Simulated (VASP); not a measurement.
# BaTiO₃: 2 changes to a working input (spontaneous polarisation by Berry phases)

BaTiO₃, R3m (no. 160), 5 atoms in the cell. LDA, Berry-phase polarisation along a path; PAW potentials Ba_sv, Ti_sv, O (LDA set).

This input works:

INCAR:
```
SYSTEM = BaTiO3
PREC = Accurate
ENCUT = 520
EDIFF = 1E-6
ISMEAR = 0
SIGMA = 0.02
LREAL = .FALSE.
LASPH = .TRUE.
ALGO = Normal
NELM = 120
LWAVE = .FALSE.
LCHARG = .FALSE.
GGA = CA
LCALCPOL = .TRUE.
DIPOL = 0.127 0.213 0.319
KPAR = 1
```

KPOINTS:
```
Automatic mesh
0
Gamma
  6 6 6
  0 0 0
```

POSCAR.step1:
```
BaO3Ti
 1.0000000000000000
     2.7990084283785386    1.6160082695323601    2.2893858163284189
    -2.7990084283785386    1.6160082695323601    2.2893858163284189
    -0.0000000000000000   -3.2320165391624665    2.2893858163275400
 Ba  Ti  O
   1   1   3
Direct
  1.0038399999999994  1.0038399999999994  1.0038399999999998
  0.5038399999999996  0.5038399999999995  0.5038399999999996
  0.5038399999999996  0.0038399999999996  0.5038399999999996
  0.0038399999999997  0.5038399999999997  0.5038399999999996
  0.5038399999999996  0.5038399999999996  0.0038399999999997
```

POSCAR.step2:
```
BaO3Ti
 1.0000000000000000
     2.7990084283785386    1.6160082695323601    2.2893858163284189
    -2.7990084283785386    1.6160082695323601    2.2893858163284189
    -0.0000000000000000   -3.2320165391624665    2.2893858163275400
 Ba  Ti  O
   1   1   3
Direct
  1.0027702058618182  1.0027702058618180  1.0027702058618184
  0.5004883848846071  0.5004883848846071  0.5004883848846072
  0.5049230988395860  0.0060952115744009  0.5049230988395861
  0.0060952115744009  0.5049230988395861  0.5049230988395861
  0.5049230988395860  0.5049230988395860  0.0060952115744009
```

POSCAR.step3:
```
BaO3Ti
 1.0000000000000000
     2.7990084283785386    1.6160082695323601    2.2893858163284189
    -2.7990084283785386    1.6160082695323601    2.2893858163284189
    -0.0000000000000000   -3.2320165391624665    2.2893858163275400
 Ba  Ti  O
   1   1   3
Direct
  1.0017004117236366  1.0017004117236366  1.0017004117236368
  0.4971367697692147  0.4971367697692147  0.4971367697692148
  0.5060061976791723  0.0083504231488020  0.5060061976791724
  0.0083504231488020  0.5060061976791723  0.5060061976791724
  0.5060061976791723  0.5060061976791723  0.0083504231488022
```

POSCAR.step4:
```
BaO3Ti
 1.0000000000000000
     2.7990084283785386    1.6160082695323601    2.2893858163284189
    -2.7990084283785386    1.6160082695323601    2.2893858163284189
    -0.0000000000000000   -3.2320165391624665    2.2893858163275400
 Ba  Ti  O
   1   1   3
Direct
  1.0006306175854549  1.0006306175854549  1.0006306175854551
  0.4937851546538223  0.4937851546538222  0.4937851546538223
  0.5070892965187588  0.0106056347232033  0.5070892965187587
  0.0106056347232033  0.5070892965187588  0.5070892965187588
  0.5070892965187588  0.5070892965187588  0.0106056347232034
```

POSCAR.step5:
```
BaO3Ti
 1.0000000000000000
     2.7990084283785386    1.6160082695323601    2.2893858163284189
    -2.7990084283785386    1.6160082695323601    2.2893858163284189
    -0.0000000000000000   -3.2320165391624665    2.2893858163275400
 Ba  Ti  O
   1   1   3
Direct
  0.9995608234472733  0.9995608234472732  0.9995608234472738
  0.4904335395384298  0.4904335395384298  0.4904335395384298
  0.5081723953583451  0.0128608462976045  0.5081723953583451
  0.0128608462976045  0.5081723953583451  0.5081723953583451
  0.5081723953583451  0.5081723953583451  0.0128608462976046
```

Commands (each step's output is kept before the next begins):
```
cat potpaw_LDA.64/Ba_sv/POTCAR potpaw_LDA.64/Ti_sv/POTCAR potpaw_LDA.64/O/POTCAR > POTCAR
cp POSCAR.step1 POSCAR
mpirun -np 4 vasp_std > vasp.out
rm WAVECAR CHG
cp POSCAR.step2 POSCAR
mpirun -np 4 vasp_std > vasp.out
rm WAVECAR CHG
cp POSCAR.step3 POSCAR
mpirun -np 4 vasp_std > vasp.out
rm WAVECAR CHG
cp POSCAR.step4 POSCAR
mpirun -np 4 vasp_std > vasp.out
rm WAVECAR CHG
cp POSCAR.step5 POSCAR
mpirun -np 4 vasp_std > vasp.out
```

Change A:

```
(KPOINTS)
-Gamma
+Monkhorst-Pack
```

Change B:

```
(all steps)
- ISMEAR = 0
- SIGMA = 0.02
+ ISMEAR = -1
+ SIGMA = 1.0
```

How does each of the changed runs end?

## Answer

- A: The run ends normally, and stays near the working input's results: polarisation against the centrosymmetric parent within 0.01 C/m²; energy over the polar cell at the parent within 0.002 eV/atom.
- B: The calculation of the macroscopic polarization by means of the Berry-phase expressions (LCALCPOL=.TRUE.) requires your system to be insulating. This does not seem to be the case. VASP will skip this part of your job. Wide smearing, so the filled bands are not separate.

Berry phases are defined for full bands that a gap parts from the empty ones.

Timing: 4 timed runs behind this (inputs of 5 atoms; 1 unconverged or failed) lasted 34 s to 16 min of wall time each, on 4 MPI ranks of AMD EPYC 9R45 (Zen 5). Of these: LDA relaxation, 16 min. The hosts were shared, so the times are rough.
